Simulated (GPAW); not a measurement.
The system is MoW.

```xyz
2
Lattice="1.5793 -2.2343 0.0000 1.5793 2.2343 0.0000 0.0000 0.0000 4.4866" Properties=species:S:1:pos:R:3 pbc="T T T"
W     1.5793    0.0000    2.2433
Mo    0.0000    0.0000    0.0000
```

The cell comes from a database or a generator and needn't be the stable form of this composition.

- Program: GPAW 26.7.0
- Task: relaxation of cell and atoms
- Functional: PBEsol
- Dispersion: D4
- Potentials or basis: PAW data sets generated in the run's folder for this functional
- Cutoff: 600 eV
- Basis: pw
- k mesh: 8 × 8 × 5
- Occupations: fermi-dirac, width 0.05 eV
- Spin: no spin polarisation

At the start: pressure -9.5 GPa; volume 15.83 Å³/atom.

Q: Where does the relaxation end?

A: Over 5 steps the energy falls by 16.7 meV/atom and the volume is 15.31 Å³/atom (-3.3 %); space group Cmmm (No. 65, to 0.05 Å).

Step by step:
```
step  energy change (eV)  largest force (eV/Å)  pressure (GPa)  volume (Å³)
   1              0.0000                0.0000           -9.54        31.66
   2             -0.0270                0.0000           -3.89        31.03
   3             -0.0325                0.0000            0.28        30.60
   4             -0.0328                0.0000            0.24        30.60
   5             -0.0334                0.0000            0.02        30.63
```

Final structure:
```xyz
2
Lattice="1.5655 -2.2233 0.0000 1.5655 2.2233 0.0000 0.0000 0.0000 4.3997" Properties=species:S:1:pos:R:3 pbc="T T T"
W     1.5655    0.0000    2.1998
Mo    0.0000    0.0000    0.0000
```

Caveat: the real-space grid changes only in steps as the cell moves; pairwise dispersion overbinds metals, which lowers pressure and volume.

The PBEsol+D4 cell relaxation behind this (2 atoms in its input) took 60 s of wall time on one thread of AMD EPYC 9R45 (Zen 5). The host was shared with other jobs.
